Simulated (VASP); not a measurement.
# CdTe (F-43m) in VASP: notebook, part 2 of 2

VASP 6.6.1. The steps go on from the part before.

## (3) Single point, TB-mBJ

This run uses another cell than the first one: it holds 2 atoms, not 8.

POSCAR reads:

```
CdTe
1.0
    0.0000000000      3.2050000000      3.2050000000
    3.2050000000      0.0000000000      3.2050000000
    3.2050000000      3.2050000000      0.0000000000
Te Cd
1 1
Direct
    0.7500000000      0.7500000000      0.7500000000
    0.0000000000      0.0000000000      0.0000000000
```

INCAR.step1 reads:

```
SYSTEM = CdTe
ALGO     = Normal         ! electronic algorithm
EDIFF    = 1E-5           ! SCF threshold, eV
ENCUT    = 520            ! plane-wave cutoff, eV
GGA      = PE             ! functional
ISIF     = 2              ! what is computed and relaxed
ISMEAR   = 0              ! smearing method
LASPH    = .True.         ! aspherical terms in the spheres
LREAL    = .False.        ! projectors in reciprocal space
LWAVE    = .True.         ! write WAVECAR
NBANDS   = 16             ! bands
NELM     = 60             ! most SCF steps
PREC     = Accurate       ! precision mode
SIGMA    = 0.05           ! smearing width, eV
```

INCAR.step2 reads:

```
SYSTEM = CdTe
ALGO     = Normal         ! electronic algorithm
EDIFF    = 1E-7           ! SCF threshold, eV
ENCUT    = 520            ! plane-wave cutoff, eV
ISIF     = 2              ! what is computed and relaxed
ISMEAR   = 0              ! smearing method
ISTART   = 1            
LASPH    = .True.         ! aspherical terms in the spheres
LCHARG   = .True.         ! write CHGCAR
LELF     = .True.         ! ELF
LREAL    = .False.        ! projectors in reciprocal space
LVHAR    = .True.       
LWAVE    = .False.        ! write WAVECAR
METAGGA  = MBJ            ! meta-GGA
NBANDS   = 16             ! bands
NELM     = 60             ! most SCF steps
PREC     = Accurate       ! precision mode
SIGMA    = 0.05           ! smearing width, eV
```

KPOINTS reads:

```
k-points
0
Gamma
  7 7 7
  0 0 0
```

Potentials or basis: VASP PAW PBE potentials, release 54 (Te, Cd).

Started as:

```console
cat potpaw_PBE.54/Te/POTCAR potpaw_PBE.54/Cd/POTCAR > POTCAR
cp INCAR.step1 INCAR
mpirun -np 1 vasp_std > vasp.out
cp INCAR.step2 INCAR
mpirun -np 1 vasp_std > vasp.out
```

OUTCAR:

```text
SYSTEM = CdTe
   EDIFF = 1E-7
   ENCUT = 520
   ISIF = 2
   ISMEAR = 0
   ISTART = 1
   LASPH = .True.
   LREAL = .False.
   METAGGA = MBJ
   NELM = 60
   PREC = Accurate

 ion  position               nearest neighbor table
   1  0.750  0.750  0.750-   2 2.78   2 2.78   2 2.78   2 2.78
   2  0.000  0.000  0.000-   1 2.78   1 2.78   1 2.78   1 2.78

  LATTYP: Found a face centered cubic cell.
 ALAT       =     6.4100000000

  Lattice vectors:

 A1 = (   0.0000000000,   3.2050000000,   3.2050000000)
 A2 = (   3.2050000000,   0.0000000000,   3.2050000000)
 A3 = (   3.2050000000,   3.2050000000,   0.0000000000)

Analysis of symmetry for initial positions (statically):
=====================================================================
 Subroutine PRICEL returns:
 Original cell was already a primitive cell.

 Routine SETGRP: Setting up the symmetry group for a
 face centered cubic supercell.

 Subroutine GETGRP returns: Found 24 space group operations
 (whereof 24 operations were pure point group operations)
[... 157 lines left out ...]
  free energy    TOTEN  =       593.44756092 eV

  energy without entropy =      593.44756092  energy(sigma->0) =      593.44756092

 E-fermi :   2.9901     XC(G=0):  -7.6878

 val. band max:        2.7343193589   @ k =   0.0000   0.0000   0.0000
 cond. band min:       4.6494046784   @ k =   0.0000   0.0000   0.0000
 fundamental gap:      1.9150853195
 Fermi energy:         2.9900588560

 k-point     1 :       0.0000    0.0000    0.0000
  band No.  band energies     occupation
      1      -8.3553      2.00000
      2      -5.7013      2.00000
      3      -5.7013      2.00000
      4      -5.7011      2.00000
      5      -5.4068      2.00000
      6      -5.4068      2.00000
[... 357 lines left out ...]
      3      -5.5643      2.00000
      4      -5.4409      2.00000
      5      -5.4019      2.00000
      6      -4.7825      2.00000
[... 8 lines left out ...]
     15      13.3228      0.00000
     16      15.3684      0.00000

------------------------ aborting loop because EDIFF is reached ----------------------------------------

  FORCE on cell =-STRESS in cart. coord.  units (eV):
  Direction    XX          YY          ZZ          XY          YZ          ZX
  --------------------------------------------------------------------------------------
  -------------------------------------------------------------------------------------
  Total      -14.3022895    -14.3022895    -14.3022895      0.0000000     -0.0000000     -0.0000000
  in kB     -348.0182759   -348.0182759   -348.0182759      0.0000000     -0.0000000     -0.0000000
  external PRESSURE =    -348.0182759 kB  Pullay stress =       0.0000000 kB

 VOLUME and BASIS-vectors are now :
 -----------------------------------------------------------------------------
  energy-cutoff  :      520.00
  volume of cell :       65.84
      direct lattice vectors                 reciprocal lattice vectors
     0.000000000  3.205000000  3.205000000    -0.156006240  0.156006240  0.156006240
     3.205000000  0.000000000  3.205000000     0.156006240 -0.156006240  0.156006240
     3.205000000  3.205000000  0.000000000     0.156006240  0.156006240 -0.156006240

 POSITION                                       TOTAL-FORCE (eV/Angst)
 -----------------------------------------------------------------------------------
      4.80750      4.80750      4.80750        -0.000000     -0.000000     -0.000000
      0.00000      0.00000      0.00000         0.000000      0.000000      0.000000
 -----------------------------------------------------------------------------------
    total drift:                               -0.000014     -0.000014     -0.000015

  FREE ENERGIE OF THE ION-ELECTRON SYSTEM (eV)
  ---------------------------------------------------
  free  energy   TOTEN  =       593.4475609203 eV

  energy  without entropy=      593.4475609203  energy(sigma->0) =      593.44756092
```

OUTCAR.step1:

```text
SYSTEM = CdTe
   EDIFF = 1E-5
   ENCUT = 520
   GGA = PE
   ISIF = 2
   ISMEAR = 0
[... 597 lines left out ...]
      4.80750      4.80750      4.80750        -0.000000     -0.000000      0.000000
      0.00000      0.00000      0.00000         0.000000      0.000000     -0.000000
 -----------------------------------------------------------------------------------
    total drift:                                0.000000      0.000000      0.000000

  FREE ENERGIE OF THE ION-ELECTRON SYSTEM (eV)
  ---------------------------------------------------
  free  energy   TOTEN  =        -4.7252516941 eV

  energy  without entropy=       -4.7252516941  energy(sigma->0) =       -4.72525169
```

OSZICAR.step1:

```text
N       E                     dE             d eps       ncg     rms          rms(c)
DAV:   1     0.101386879540E+03    0.10139E+03   -0.82818E+03   640   0.978E+02
DAV:   2    -0.120705886987E+01   -0.10259E+03   -0.97347E+02   760   0.238E+02
DAV:   3    -0.491755819196E+01   -0.37105E+01   -0.37042E+01   792   0.471E+01
DAV:   4    -0.495332668707E+01   -0.35768E-01   -0.35766E-01   952   0.395E+00
DAV:   5    -0.495340755717E+01   -0.80870E-04   -0.80870E-04   840   0.184E-01    0.603E+00
DAV:   6    -0.473989901450E+01    0.21351E+00   -0.36822E-01   744   0.754E+00    0.485E+00
DAV:   7    -0.472403009875E+01    0.15869E-01   -0.11294E-01   760   0.220E+00    0.180E+00
DAV:   8    -0.472485585253E+01   -0.82575E-03   -0.11478E-02   720   0.124E+00    0.495E-01
DAV:   9    -0.472515873709E+01   -0.30288E-03   -0.95537E-04   800   0.336E-01    0.120E-01
DAV:  10    -0.472521566637E+01   -0.56929E-04   -0.11368E-04   808   0.102E-01    0.563E-02
DAV:  11    -0.472525269054E+01   -0.37024E-04   -0.71835E-05   712   0.591E-02    0.336E-02
DAV:  12    -0.472525169409E+01    0.99645E-06   -0.27993E-06   576   0.160E-02
   1 F= -.47252517E+01 E0= -.47252517E+01  d E =-.144125E-15
```

Wall time 68 s (1 thread of AMD EPYC 9R45 (Zen 5), shared host); peak memory 0.19 GiB.

What came out:

* Band gap on the k mesh: 1.92 eV, direct

Caveat: the PAW data sets were made with another functional, which shifts forces and pressure a little; spin-orbit coupling is left out, which moves the levels of the heavy elements.

## (4) Equation of state, r2SCAN, 30.95 Å³/atom (volume scaled by 0.94)

INCAR reads:

```
ALGO = Normal
EDIFF = 1E-7
ENCUT = 520
ISIF = 2
ISMEAR = -1
LASPH = T
LCHARG = F
LMIXTAU = T
LREAL = F
LWAVE = F
METAGGA = R2SCAN
NELM = 80
PREC = Accurate
SIGMA = 0.05
```

KPOINTS reads:

```
k-points
0
Gamma
  7 7 7
```

POSCAR reads:

```
CdTe
1.0
    0.0000000000      3.1395734784      3.1395734784
    3.1395734784      0.0000000000      3.1395734784
    3.1395734784      3.1395734784      0.0000000000
Te Cd
1 1
Direct
    0.7500000000      0.7500000000      0.7500000000
    0.0000000000      0.0000000000      0.0000000000
```

Potentials or basis: VASP PAW PBE potentials, release 64 (Te, Cd).

Started as:

```console
cat potpaw_PBE.64/Te/POTCAR potpaw_PBE.64/Cd/POTCAR > POTCAR
mpirun -np 1 vasp_std > vasp.out
```

It took 2.5 min on 1 thread of Intel Xeon Platinum 8375C at 2.90GHz (Ice Lake), shared host; peak memory 0.21 GiB.

The run converged. Its results:

- Free energy: -46.4678 eV
- Pressure: 7.3 GPa
- Band gap on the k mesh: 1.59 eV, direct

Caveat: the PAW data sets were made with another functional, which shifts forces and pressure a little; spin-orbit coupling is left out, which moves the levels of the heavy elements.

## (5) Equation of state, r2SCAN, 31.60 Å³/atom (volume scaled by 0.96)

INCAR reads:

```
PREC = Accurate ; ENCUT = 520
EDIFF = 1E-6 ; ISMEAR = -1
SIGMA = 0.05 ; LREAL = False
LASPH = True ; NELM = 60
ALGO = Normal ; ISIF = 2
LWAVE = False ; LCHARG = False
METAGGA = R2SCAN ; LMIXTAU = True
```

KPOINTS reads:

```
Automatic mesh
0
Gamma
  7 7 7
```

POSCAR reads:

```
CdTe
1.0
    0.0000000000      3.1616838793      3.1616838793
    3.1616838793      0.0000000000      3.1616838793
    3.1616838793      3.1616838793      0.0000000000
Te Cd
1 1
Direct
    0.7500000000      0.7500000000      0.7500000000
    0.0000000000      0.0000000000      0.0000000000
```

Started as:

```console
cat potpaw_PBE.64/Te/POTCAR potpaw_PBE.64/Cd/POTCAR > POTCAR
mpirun -np 1 vasp_std > vasp.out
```

Run time: 2.3 min. Hardware: 1 thread of Intel Xeon Platinum 8375C at 2.90GHz (Ice Lake), shared host; peak memory 0.21 GiB.

Results (log left out):

| Item | Value |
| --- | --- |
| Free energy | -46.5216 eV |
| Pressure | 5.8 GPa |
| Band gap on the k mesh | 1.52 eV, direct |

Caveat: the PAW data sets were made with another functional, which shifts forces and pressure a little; spin-orbit coupling is left out, which moves the levels of the heavy elements.

## (6) Equation of state, r2SCAN, 32.26 Å³/atom (volume scaled by 0.98)

INCAR reads:

```
ALGO     = Normal         # electronic algorithm
EDIFF    = 1E-6           # SCF threshold, eV
ENCUT    = 520            # plane-wave cutoff, eV
ISIF     = 2              # what is computed and relaxed
ISMEAR   = -1             # smearing method
LASPH    = True           # aspherical terms in the spheres
LCHARG   = False          # write CHGCAR
LMIXTAU  = True         
LREAL    = False          # projectors in reciprocal space
LWAVE    = False          # write WAVECAR
METAGGA  = R2SCAN         # meta-GGA
NELM     = 80             # most SCF steps
PREC     = Accurate       # precision mode
SIGMA    = 0.05           # smearing width, eV
```

KPOINTS reads:

```
k-points
0
Gamma
  7 7 7
```

POSCAR reads:

```
CdTe
1.0
    0.0000000000      3.1834892848      3.1834892848
    3.1834892848      0.0000000000      3.1834892848
    3.1834892848      3.1834892848      0.0000000000
Te Cd
1 1
Direct
    0.7500000000      0.7500000000      0.7500000000
    0.0000000000      0.0000000000      0.0000000000
```

Potentials or basis: VASP PAW PBE potentials, release 64 (Te, Cd).

Started as:

```console
cat potpaw_PBE.64/Te/POTCAR potpaw_PBE.64/Cd/POTCAR > POTCAR
mpirun -np 1 vasp_std > vasp.out
```

Wall time 2.5 min (1 thread of Intel Xeon Platinum 8375C at 2.90GHz (Ice Lake), shared host); peak memory 0.21 GiB.

The run converged. Its results:

- Free energy: -46.5642 eV
- Pressure: 4.5 GPa
- Band gap on the k mesh: 1.45 eV, direct

Caveat: the PAW data sets were made with another functional, which shifts forces and pressure a little; spin-orbit coupling is left out, which moves the levels of the heavy elements.

## (7) Equation of state, r2SCAN, 33.58 Å³/atom (volume scaled by 1.02)

INCAR reads:

```
SYSTEM = CdTe
PREC = Accurate ; ENCUT = 520
EDIFF = 1E-6 ; ISMEAR = -1
SIGMA = 0.05 ; LREAL = .False.
LASPH = .True. ; NELM = 60
ALGO = Normal ; ISIF = 2
LWAVE = .False. ; LCHARG = .False.
METAGGA = R2SCAN ; LMIXTAU = .True.
```

KPOINTS reads:

```
Automatic mesh
0
Gamma
  7 7 7
  0 0 0
```

POSCAR reads:

```
CdTe
1.0
    0.0000000000      3.2262257841      3.2262257841
    3.2262257841      0.0000000000      3.2262257841
    3.2262257841      3.2262257841      0.0000000000
Te Cd
1 1
Direct
    0.7500000000      0.7500000000      0.7500000000
    0.0000000000      0.0000000000      0.0000000000
```

Started as:

```console
cat potpaw_PBE.64/Te/POTCAR potpaw_PBE.64/Cd/POTCAR > POTCAR
mpirun -np 1 vasp_std > vasp.out
```

Run time: 86 s. Hardware: 1 thread of Intel Xeon Platinum 8375C at 2.90GHz (Ice Lake), shared host; peak memory 0.22 GiB.

The run converged. Its results:

- Free energy: -46.6199 eV
- Pressure: 2.3 GPa
- Band gap on the k mesh: 1.32 eV, direct

Caveat: the PAW data sets were made with another functional, which shifts forces and pressure a little; spin-orbit coupling is left out, which moves the levels of the heavy elements.

## (8) Equation of state, r2SCAN, 34.24 Å³/atom (volume scaled by 1.04)

INCAR reads:

```
SYSTEM = CdTe
PREC = Accurate
ENCUT = 520
EDIFF = 1E-7
ISMEAR = -1
SIGMA = 0.05
LREAL = .FALSE.
LASPH = .TRUE.
NELM = 100
ALGO = Normal
ISIF = 2
LWAVE = .FALSE.
LCHARG = .FALSE.
METAGGA = R2SCAN
LMIXTAU = .TRUE.
```

KPOINTS reads:

```
regular mesh
0
G
  7 7 7
  0 0 0
```

POSCAR reads:

```
CdTe
1.0
    0.0000000000      3.2471758892      3.2471758892
    3.2471758892      0.0000000000      3.2471758892
    3.2471758892      3.2471758892      0.0000000000
Te Cd
1 1
Direct
    0.7500000000      0.7500000000      0.7500000000
    0.0000000000      0.0000000000      0.0000000000
```

Started as:

```console
cat potpaw_PBE.64/Te/POTCAR potpaw_PBE.64/Cd/POTCAR > POTCAR
mpirun -np 1 vasp_std > vasp.out
```

It took 98 s on 1 thread of Intel Xeon Platinum 8375C at 2.90GHz (Ice Lake), shared host; peak memory 0.22 GiB.

The run converged. Its results:

| Property | Result |
| --- | --- |
| Free energy | -46.6351 eV |
| Pressure | 1.4 GPa |
| Band gap on the k mesh | 1.25 eV, direct |

Caveat: the PAW data sets were made with another functional, which shifts forces and pressure a little; spin-orbit coupling is left out, which moves the levels of the heavy elements.

## (9) Equation of state, r2SCAN, 34.90 Å³/atom (volume scaled by 1.06)

INCAR reads:

```
PREC = Accurate ; ENCUT = 520
EDIFF = 1E-6 ; ISMEAR = -1
SIGMA = 0.05 ; LREAL = F
LASPH = T ; NELM = 80
ALGO = Normal ; ISIF = 2
LWAVE = F ; LCHARG = F
METAGGA = R2SCAN ; LMIXTAU = T
```

KPOINTS reads:

```
Automatic mesh
0
Gamma
  7 7 7
```

POSCAR reads:

```
CdTe
1.0
    0.0000000000      3.2678590959      3.2678590959
    3.2678590959      0.0000000000      3.2678590959
    3.2678590959      3.2678590959      0.0000000000
Te Cd
1 1
Direct
    0.7500000000      0.7500000000      0.7500000000
    0.0000000000      0.0000000000      0.0000000000
```

Potentials or basis: VASP PAW PBE potentials, release 64 (Te, Cd).

Started as:

```console
cat potpaw_PBE.64/Te/POTCAR potpaw_PBE.64/Cd/POTCAR > POTCAR
mpirun -np 1 vasp_std > vasp.out
```

Run time: 2.1 min. Hardware: 1 thread of Intel Xeon Platinum 8375C at 2.90GHz (Ice Lake), shared host; peak memory 0.22 GiB.

The run converged. Its results:

```yaml
Free_energy: -46.6429 eV
Pressure: 0.5 GPa
Band_gap_on_the_k_mesh: 1.19 eV, direct
```

Caveat: the PAW data sets were made with another functional, which shifts forces and pressure a little; spin-orbit coupling is left out, which moves the levels of the heavy elements.

## (10) Equation of state, r2SCAN

Potentials or basis: VASP PAW PBE potentials, release 64 (Te, Cd).

This step only gathers the single runs of the series.

Results:

| Item | Value |
| --- | --- |
| Equilibrium volume | 35.35 Å³/atom (rough: see the caveat) |
| Bulk modulus | 40 GPa (rough) |

Energy against volume, from the lowest point:
```tsv
volume (Å³/atom)	energy (meV/atom)
30.947	87.55
31.605	60.62
32.263	39.33
32.922	23.12
33.580	11.46
34.239	3.89
34.897	0.00
```

Caveat: the minimum lies near or beyond the end of the volumes run; the PAW data sets were made with another functional, which shifts forces and pressure a little.

## (11) Against experiment

Step 3. A measured gap of CdTe is 1.607 eV (0 K; a printed reference work, data compilation); the calculated 1.92 eV misses it by +0.31 eV. Spin-orbit coupling on Cd, Te is left out. The value is that of TB-mBJ, without temperature or zero-point motion.
